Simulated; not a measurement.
**La3Al: H interstitial**

Computed with a plane-wave PAW code (scalar-relativistic, PAW set soft_2): PBE, no spin polarisation, 420 eV cutoff, k-mesh 3×3×3.

The relaxed host crystal (no gap at this level of theory):

```
Al La
1.0
     7.22177    0.00000    0.00000
    -3.61089    6.25424    0.00000
     0.00000    0.00000    5.47177
Al La
2 6
Direct
  0.66667 0.33333 0.75000
  0.33333 0.66667 0.25000
  0.18132 0.36263 0.75000
  0.63737 0.81868 0.75000
  0.18132 0.81868 0.75000
  0.81868 0.63737 0.25000
  0.36263 0.18132 0.25000
  0.81868 0.18132 0.25000
```

Supercell of 24 atoms, rows of the matrix [[0,-1,1],[1,1,1],[-1,0,1]] times the cell vectors; H interstitial at (0.000, 0.500, 0.000) in fractions of the cell above. Atoms are relaxed at the host's cell, from a start shaken by 0.05 Å near the defect.

Q: How does the lattice relax around the defect?

A: Nearest atoms to the added H: relaxed Al 2.03 Å, La 2.44 Å, La 2.45 Å, La 2.50 Å, La 2.51 Å.

```
charge  gap of the cell on the mesh (eV)
     0                              0.00
```

Formation energy of the neutral defect: -0.36 eV, taking atoms from and to the elements' standard states (no corrections for gases), so it belongs to those chemical potentials alone.

A negative value doesn't mean that the atoms enter by themselves: with the elements as reservoirs, compounds of them would form first.

Caveats: small supercell, so energies and levels can be off by tenths of an eV; one random start near the defect, so other minima are possible.

Wall times, where recorded: PBE single point (24 atoms), 8.7 s; PBE cell relaxation (8 atoms), 19 s; PBE relaxation (25 atoms), 5.8 min. They ran on 8 threads of Intel Xeon Platinum 8259CL (Skylake/Cascade Lake). Launch command: `dft run input.yaml --threads 8 --pin off --max-ram 14336MiB --backend cpu --events-out ev --progress --plain --runs-dir out`. Each time covers all that its run computed. The machines were shared, and the program was a development build.
